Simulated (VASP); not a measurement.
# Assorted systems: GW band gap, scheme by scheme

PBE, GW, VASP 6.6.1. GW scheme: G0W0 low-scaling; Iterations: 1; Empty bands, in units of the plane waves under the response cutoff: 1; Frequency points: 12. Cutoff, mesh and other numerical settings are chosen for each system.

| System | Space group | k mesh | Response cutoff (eV) | Quasiparticle gap on the mesh (eV) | Gap of the starting point on the mesh (eV) | Quasiparticle gap at the zone centre (eV) | Starting gap at the zone centre (eV) |
|---|---|---|---|---|---|---|---|
| SiC | P6_3mc | 3 × 3 × 2 | 160 | 2.87 | 2.26 | 5.52 | 4.57 |
| Li₂S | Fm-3m | 3 × 3 × 3 | 160 | 5.78 | 4.12 | 5.94 | 4.28 |
| MoS₂ | R3m | 3 × 3 × 3 | 160 | 1.60 | 1.10 | 3.66 | 3.18 |
| CdS | Pmmn | 2 × 1 × 2 | 100 | ? | ? | ? | ? |
| SnS₂ | P-3m1 | 3 × 3 × 2 | 130 | 2.61 | 1.89 | 2.69 | 1.95 |
| NaCl | Pm-3m | 2 × 2 × 2 | 100 | 6.01 | 3.80 | 6.59 | 4.31 |
| AgCl | Pm-3m | 4 × 4 × 4 | 160 | 1.62 | 0.55 | 2.94 | 2.05 |
| KI | Pm-3m | 3 × 3 × 3 | 130 | 5.35 | 3.44 | 5.61 | 3.67 |

What does the same calculation give for CdS?

## Answer

Quasiparticle gap on the mesh (eV): 0.55; Gap of the starting point on the mesh (eV): 0.15; Quasiparticle gap at the zone centre (eV): 1.04; Starting gap at the zone centre (eV): 0.63.

Limits: The gaps are those between levels on the mesh, so band edges that lie off it aren't seen; not each row is the stable structure of its compound or element; noted for CdS: the starting gap is close to zero, so the screening is too strong; spin-orbit coupling is left out, which matters most with heavy elements; with meshes this small the screening of crystals with small gaps comes out far too strong, so their corrections aren't converged.

## Input for KI (Pm-3m)

INCAR.step1:
```
PREC = Accurate
ENCUT = 300
ISMEAR = 0
SIGMA = 0.05
LASPH = T
LREAL = F
GGA = PE
ALGO = Normal
EDIFF = 1E-8
NELM = 150
LWAVE = T
LCHARG = F
KPAR = 4
```

INCAR.step2, as INCAR.step1 but for:
```
- ALGO = Normal
- NELM = 150
+ ALGO = Exact
+ NELM = 1
+ ISTART = 1
+ NBANDS = 272
+ LOPTICS = T
```

INCAR.step3:
```
PREC = Accurate
ENCUT = 300
ISMEAR = 0
SIGMA = 0.05
LASPH = T
LREAL = F
GGA = PE
ALGO = G0W0R
NBANDS = 272
NBANDSGW = 12
ENCUTGW = 130
NOMEGA = 12
PRECFOCK = Fast
ISTART = 1
LWAVE = F
LCHARG = F
MAXMEM = 1800
LFOCKSTD = T
```

KPOINTS:
```
k-points
0
Gamma
  3 3 3
```

POSCAR:
```
KI
1.0
    4.2911966600      0.0000000000      0.0000000000
    0.0000000000      4.2911966600      0.0000000000
    0.0000000000      0.0000000000      4.2911966600
I K
1 1
Direct
    0.5000000000      0.5000000000      0.5000000000
    0.0000000000      0.0000000000      0.0000000000
```

Commands (each step's output is kept before the next begins):
```
cat potpaw_PBE.64/I_GW/POTCAR potpaw_PBE.64/K_sv_GW/POTCAR > POTCAR
cp INCAR.step1 INCAR
mpirun -np 4 vasp_std > vasp.out
cp INCAR.step2 INCAR
mpirun -np 4 vasp_std > vasp.out
cp INCAR.step3 INCAR
mpirun -np 4 vasp_std > vasp.out
```

Cost: 8 timed runs behind this (inputs of 2 to 4 atoms) took 51 s to 38 min of wall time each (median 2.8 min), on 4 MPI ranks of various AMD EPYC and Intel Xeon processors. The hosts were shared with other jobs, which can slow a run.
